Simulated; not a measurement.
# Rb2S: short molecular dynamics

This session takes Rb2S and sets out to follow short trajectories in a supercell.

Method: DFT PBE, scalar-relativistic, plane waves, PAW.

## Step 1: The structure to begin with

It takes space group Fm-3m (No. 225, cubic). Conventional cell: a = 7.650 Å, b = 7.650 Å, c = 7.650 Å, α = 90.00°, β = 90.00°, γ = 90.00°. Around Rb (site symmetry -43m) lie 4 S at 3.31 Å. S (site symmetry m-3m) is surrounded by 8 Rb at 3.31 Å.

As a file:

```
CELL_PARAMETERS angstrom
0.00000 3.82500 3.82500
3.82500 0.00000 3.82500
3.82500 3.82500 0.00000
ATOMIC_POSITIONS crystal
Rb 0.25000 0.25000 0.25000
Rb 0.75000 0.75000 0.75000
S 0.00000 0.00000 0.00000
```

Source of the structure: the Crystallography Open Database.

## Step 2: A first look at the start

File input.yaml:

```yaml
crystal:
  lattice:
    - [0.0, 3.825, 3.825]
    - [3.825, 0.0, 3.825]
    - [3.825, 3.825, 0.0]
  atoms:
    - { symbol: Rb, position: [0.25, 0.25, 0.25] }
    - { symbol: Rb, position: [0.75, 0.75, 0.75] }
    - { symbol: S, position: [0.0, 0.0, 0.0] }
basis:
  ecutwfc: 420
kpoints:
  mp_grid: { grid: [4, 4, 4] }
hamiltonian:
  xc: pbe
scf:
  occupations: { method: gaussian, width: 0.1 }
output:
  forces: true
  stress: true
  eigenvalues: true
```

On the command line:

```sh
$ dft run input.yaml --threads 4 --pin off --max-ram 5120MiB --backend cpu --events-out ev --progress --plain --runs-dir out
```

The log of the run:

```text
[... 32 lines left out ...]
SCF 1 converged in 6 iterations: F = -7439.777519 eV  dr2 = 1.61e-9
SCF converged after 6 iterations
Free energy (F): -7439.777519 eV
Harris-Foulkes:  -7439.777519 eV  (|F-HF|=5.82e-10)
Internal energy: -7439.777519 eV  (E = F + TS)
E sigma→0 (E₀):  -7439.777519 eV
Fermi energy:    4.588497 eV
--- Per-component energies (eV) ---
  E_band       = -164.442652
  E_kinetic    = 494.198870
  E_local      = -1266.587478  (includes V_loc(G=0)·N_el)
  E_nonlocal   = 374.832597
  E_hartree    = 337.952709
  E_xc         = -360.355058
  E_vxc        = -363.986874  (∫ρ·V_xc dr)
  E_paw        = -5836.264687  (= ΣΔE_a)
  E_vpaw       = -78.805259  (= ΣTr[D̂ρ^β])
  E_aug_tail   = -0.000000  (compensation charges beyond the density's cutoff)
  E_ewald      = -1183.554473
  E_smearing   = -0.000000  (= −TS)
  E_closure    = 0.000000  (closes the sum)
  Σ components = -7439.777519   (vs F -7439.777519, Δ=0.00e0)
--- Forces (eV/Å), atoms counted from 1 ---
  atom   1  Rb     0.00000000    -0.00000000    -0.00000000
  atom   2  Rb     0.00000000     0.00000000     0.00000000
  atom   3  S     -0.00000000     0.00000000    -0.00000000
  max |Σ_I F_I| component: 5.55e-17 eV/Å
--- Stress (GPa, compression-positive) ---
        1.299910      -0.000000       0.000000
       -0.000000       1.299910      -0.000000
       -0.000000      -0.000000       1.299910
  P = ⅓ Tr σ = 1.2999 GPa (12.999 kbar)
--- Band table (eV; the first three rows and the last of 8) ---
  k-point 0: bands = ["-22.6697", "-22.5337", "-6.9504", "-6.9504", "-6.9504", "-6.5282", "-6.5282", "-6.5282", "-6.1721", "3.0936", "3.0936", "3.0936", "5.6413", "8.2195", "8.2195", "10.3145"]
  k-point 1: bands = ["-22.6489", "-22.5528", "-7.0371", "-6.8991", "-6.8991", "-6.8263", "-6.6007", "-6.6007", "-5.7737", "2.9675", "3.2103", "3.2103", "6.6940", "8.4919", "8.4919", "9.3640"]
  k-point 2: bands = ["-22.6002", "-22.6000", "-7.2446", "-6.8038", "-6.7713", "-6.7713", "-6.7499", "-6.7499", "-5.5815", "3.0102", "3.3334", "3.3334", "7.7159", "8.4833", "8.9418", "8.9418"]
  k-point 7: bands = ["-22.5993", "-22.5993", "-7.5308", "-7.1242", "-6.7771", "-6.7771", "-6.4286", "-6.4244", "-5.5708", "3.1249", "3.1249", "3.5182", "6.9213", "8.7420", "8.7420", "9.8266"]
```

Wall time 0.73 s (4 threads of Intel Xeon Platinum 8259CL at 2.50GHz (Skylake/Cascade Lake), shared host); peak memory 0.48 GiB.

The cell is taken as given, not relaxed at this level.

## Step 3: The perfect supercell on the trajectory's mesh

File input.yaml:

```yaml
crystal:
  lattice:
    - [-3.825, -3.825, 7.65]
    - [3.825, -7.65, 3.825]
    - [3.825, 3.825, 7.65]
  atoms:
    - { symbol: Rb, position: [0.875, 0.0, 0.375] }
    - { symbol: Rb, position: [0.2083333333, 0.3333333333, 0.375] }
    - { symbol: Rb, position: [0.5416666667, 0.6666666667, 0.375] }
    - { symbol: Rb, position: [0.0416666667, 0.6666666667, 0.875] }
    - { symbol: Rb, position: [0.375, 0.0, 0.875] }
    - { symbol: Rb, position: [0.7083333333, 0.3333333333, 0.875] }
    - { symbol: Rb, position: [0.625, 1.0, 0.125] }
    - { symbol: Rb, position: [0.9583333333, 0.3333333333, 0.125] }
    - { symbol: Rb, position: [0.2916666667, 0.6666666667, 0.125] }
    - { symbol: Rb, position: [0.7916666667, 0.6666666667, 0.625] }
    - { symbol: Rb, position: [0.125, 0.0, 0.625] }
    - { symbol: Rb, position: [0.4583333333, 0.3333333333, 0.625] }
    - { symbol: S, position: [0.0, 0.0, 0.0] }
    - { symbol: S, position: [0.3333333333, 0.3333333333, 0.0] }
    - { symbol: S, position: [0.6666666667, 0.6666666667, 0.0] }
    - { symbol: S, position: [0.1666666667, 0.6666666667, 0.5] }
    - { symbol: S, position: [0.5, 0.0, 0.5] }
    - { symbol: S, position: [0.8333333333, 0.3333333333, 0.5] }
  symmetry: { detect: false }
basis:
  ecutwfc: 420
kpoints:
  mp_grid: { grid: [2, 2, 1], shift: [0.5, 0.5, 0.0] }
hamiltonian:
  xc: pbe
scf:
  occupations: { method: gaussian, width: 0.1 }
output:
  forces: true
  stress: true
  eigenvalues: true
```

On the command line:

```sh
$ dft run input.yaml --threads 4 --pin off --max-ram 5120MiB --backend cpu --events-out ev --progress --plain --runs-dir out
```

The log of the run:

```text
Warning: RAYON_NUM_THREADS=4 ignored (pool sized by the plan → 4); use --threads N
Engine: dft, x86_64-unknown-linux-gnu
Pseudopotentials: kind: paw
Pseudopotential: Rb, paw, valence charge 9, recommended cutoff 420 eV (normal), Rb.paw
Pseudopotential: S, paw, valence charge 6, recommended cutoff 420 eV (normal), S.paw
Functional definition: PBE
  parameter kappa = 0.804
  parameter beta = 0.06672455060314922
  exchange = pbe_x(kappa = kappa, mu = beta*pi^2/3)
  correlation = pbe_c(beta = beta)
Crystal: 18 atoms, lattice volume = 671.546 Å³
Basis set: ecut = 420 eV, 13093 PW (Γ), exchange–correlation on 128×128×128 points (8 copies of the dense FFT grid, shifted against one another)
Bands: 90, of which v1, the nominal top of the filled ones, is band 72 counted from 1 (71 counted from 0)
Symmetry: 1 space group operations
k-points: 2 of 4 (time reversal used)
Non-local potential: Rb, projectors of the file, l = 0: 3, l = 1: 2, l = 2: 2
Non-local potential: S, projectors of the file, l = 0: 2, l = 1: 2, l = 2: 2
PAW form: soft (Blöchl's): semilocal exchange-correlation on the pseudo side does not see the compensation charge
PAW one-centre angular grid: Rb, 110 points (default); XC on 64 Gauss nodes
PAW one-centre angular grid: S, 110 points (default); XC on 64 Gauss nodes
Initial density: superposition of atomic densities (neutral atoms: chi_scale 0, normalization atom), corrected by the library's trained network
Initial wavefunctions: pseudopotential atomic-orbital guess
Functional: x = pbe(κ = 0.804, μ = 0.2195149727645171), c = pbe(β = 0.06672455060314922)
SCF iter   1: F=—  HF=-44638.596552 eV  |F-HF|=—  |Δ(HF+E_count)|=         —  Δρ=4.22e-4  dr2=2.11e-3  ethr=1.77e-3  ⟨swp⟩=11.5  Hψ=995  notcnv=0
preconditioner: auto → Resta (q_TF=auto, 2.111 Å⁻¹)  ε∞=2.8  [insulator: Δε(μ)=2.546 eV  Ē_g=11.834 eV  σ=0.100 eV  W_gap=1.00  n_scr=108 (ndim 8)  ℏωp=15.7 eV  f_vac=0.117  D(μ)=0.00/eV (n_scr^D=0)  ε∞_Penn≈2.8]
SCF iter   2: F=—  HF=-44638.598704 eV  |F-HF|=—  |Δ(HF+E_count)|=   2.15e-3  Δρ=2.05e-4  dr2=4.14e-4  ethr=1.47e-6  ⟨swp⟩=2.5  Hψ=359  notcnv=0
SCF iter   3: F=—  HF=-44638.599568 eV  |F-HF|=—  |Δ(HF+E_count)|=   8.64e-4  Δρ=6.23e-5  dr2=5.49e-5  ethr=2.88e-7  ⟨swp⟩=2.0  Hψ=276  notcnv=0
automatic band count: iteration 3 solves 83 bands in place of 90: the levels show a gap, and the empty bands left out lie too high to hold charge; the band table lists the bands solved (type scf.n_extra_bands for more)
SCF iter   4: F=—  HF=-44638.600678 eV  |F-HF|=—  |Δ(HF+E_count)|=   1.11e-3  Δρ=1.84e-5  dr2=6.28e-6  ethr=3.81e-8  ⟨swp⟩=2.0  Hψ=276  notcnv=0
SCF iter   5: F=—  HF=-44638.600706 eV  |F-HF|=—  |Δ(HF+E_count)|=   2.82e-5  Δρ=6.79e-6  dr2=6.62e-7  ethr=4.36e-9  ⟨swp⟩=2.0  Hψ=276  notcnv=0
SCF iter   6: F=-44638.600708 eV  HF=-44638.600708 eV  |F-HF|=6.18e-10  |Δ(HF+E_count)|=   2.42e-6  Δρ=2.21e-6  dr2=5.02e-8  ethr=6.94e-11  ⟨swp⟩=11.0  Hψ=821  notcnv=0
SCF 1 converged in 6 iterations: F = -44638.600708 eV  dr2 = 5.02e-8
SCF converged after 6 iterations
Free energy (F): -44638.600708 eV
Harris-Foulkes:  -44638.600708 eV  (|F-HF|=6.18e-10)
Internal energy: -44638.600708 eV  (E = F + TS)
E sigma→0 (E₀):  -44638.600708 eV
Fermi energy:    4.786576 eV
--- Per-component energies (eV) ---
  E_band       = -986.145423
  E_kinetic    = 2965.489048
  E_local      = -7600.106443  (includes V_loc(G=0)·N_el)
  E_nonlocal   = 2248.977569
  E_hartree    = 2028.205243
  E_xc         = -2162.249007
  E_vxc        = -2184.074876  (∫ρ·V_xc dr)
  E_paw        = -35017.590282  (= ΣΔE_a)
  E_vpaw       = -472.835400  (= ΣTr[D̂ρ^β])
  E_aug_tail   = -0.000001  (compensation charges beyond the density's cutoff)
  E_ewald      = -7101.326835
  E_smearing   = -0.000000  (= −TS)
  E_closure    = 0.000000  (closes the sum)
  Σ components = -44638.600708   (vs F -44638.600708, Δ=0.00e0)
--- Forces (eV/Å), atoms counted from 1 ---
  atom   1  Rb     0.00838122     0.00835637    -0.01042142
  atom   2  Rb     0.00839527     0.00836647    -0.01043486
  atom   3  Rb     0.00837921     0.00837648    -0.01043018
  atom   4  Rb     0.00839075     0.00836089    -0.01042769
  atom   5  Rb     0.00838887     0.00838016    -0.01042198
  atom   6  Rb     0.00838594     0.00836332    -0.01043092
  atom   7  Rb    -0.00839545    -0.00837167     0.01042492
  atom   8  Rb    -0.00837926    -0.00835833     0.01042522
  atom   9  Rb    -0.00838490    -0.00837491     0.01043040
  atom  10  Rb    -0.00839140    -0.00835658     0.01042699
  atom  11  Rb    -0.00838215    -0.00836038     0.01041864
  atom  12  Rb    -0.00838448    -0.00838213     0.01044077
  atom  13  S      0.00000020    -0.00000035    -0.00000023
  atom  14  S     -0.00000005     0.00000018    -0.00000038
  atom  15  S     -0.00000058    -0.00000004     0.00000059
  atom  16  S      0.00000016     0.00000033    -0.00000029
  atom  17  S      0.00000012    -0.00000010    -0.00000011
  atom  18  S     -0.00000005    -0.00000016     0.00000056
  max |Σ_I F_I| component: 3.41e-6 eV/Å
--- Stress (GPa, compression-positive) ---
        1.292669       0.058339       0.053153
        0.058339       1.290155       0.055230
        0.053153       0.055230       1.393566
  P = ⅓ Tr σ = 1.3255 GPa (13.255 kbar)
--- Band table (eV) ---
  k-point 0: bands = ["-22.6607", "-22.6187", "-22.6105", "-22.6076", "-22.6059", "-22.6059", "-22.5898", "-22.5887", "-22.5875", "-22.5843", "-22.5769", "-22.5379", "-7.5017", "-7.4759", "-7.4255", "-7.3574", "-7.3281", "-7.0877", "-7.0851", "-7.0424", "-7.0125", "-6.9696", "-6.9476", "-6.9432", "-6.8994", "-6.8943", "-6.8816", "-6.8658", "-6.8167", "-6.8047", "-6.7650", "-6.7635", "-6.7506", "-6.7018", "-6.6734", "-6.6595", "-6.6296", "-6.6023", "-6.5782", "-6.5543", "-6.5447", "-6.5199", "-6.4840", "-6.4769", "-6.4673", "-6.4635", "-6.4455", "-6.4393", "-5.9629", "-5.6063", "-5.5805", "-5.5802", "-5.5802", "-5.5718", "2.9695", "2.9799", "2.9922", "3.0056", "3.0474", "3.0634", "3.1431", "3.1579", "3.2338", "3.2807", "3.2833", "3.2886", "3.2888", "3.3669", "3.3867", "3.4234", "3.4792", "3.4897", "6.0645", "6.9800", "7.0303", "7.1460", "7.2403", "7.4118", "8.2747", "8.3240", "8.4588", "8.5854", "8.6437"]
  k-point 1: bands = ["-22.6493", "-22.6299", "-22.6236", "-22.6166", "-22.6014", "-22.6012", "-22.5939", "-22.5932", "-22.5778", "-22.5728", "-22.5664", "-22.5483", "-7.5252", "-7.5007", "-7.4298", "-7.2680", "-7.2123", "-7.0802", "-7.0672", "-7.0492", "-7.0073", "-6.9913", "-6.9857", "-6.9690", "-6.9238", "-6.9128", "-6.9096", "-6.9061", "-6.8890", "-6.8384", "-6.7934", "-6.7666", "-6.7029", "-6.6677", "-6.6555", "-6.6494", "-6.6380", "-6.6172", "-6.6101", "-6.5494", "-6.5271", "-6.5258", "-6.5020", "-6.5019", "-6.4579", "-6.4535", "-6.4244", "-6.4223", "-5.8010", "-5.6519", "-5.6226", "-5.5854", "-5.5745", "-5.5689", "2.8033", "2.9061", "2.9182", "2.9904", "3.0237", "3.1025", "3.2279", "3.2311", "3.2456", "3.2681", "3.2900", "3.3060", "3.3199", "3.3400", "3.4022", "3.4385", "3.4761", "3.5086", "6.6653", "6.8969", "6.9760", "7.1353", "7.2439", "7.3811", "8.1962", "8.2354", "8.5255", "8.5336", "8.5492"]
```

Run time: 4.2 s. Hardware: 4 threads of Intel Xeon Platinum 8259CL at 2.50GHz (Skylake/Cascade Lake), shared host; peak memory 1 GiB.

(Part 1 of 2 ends here.)
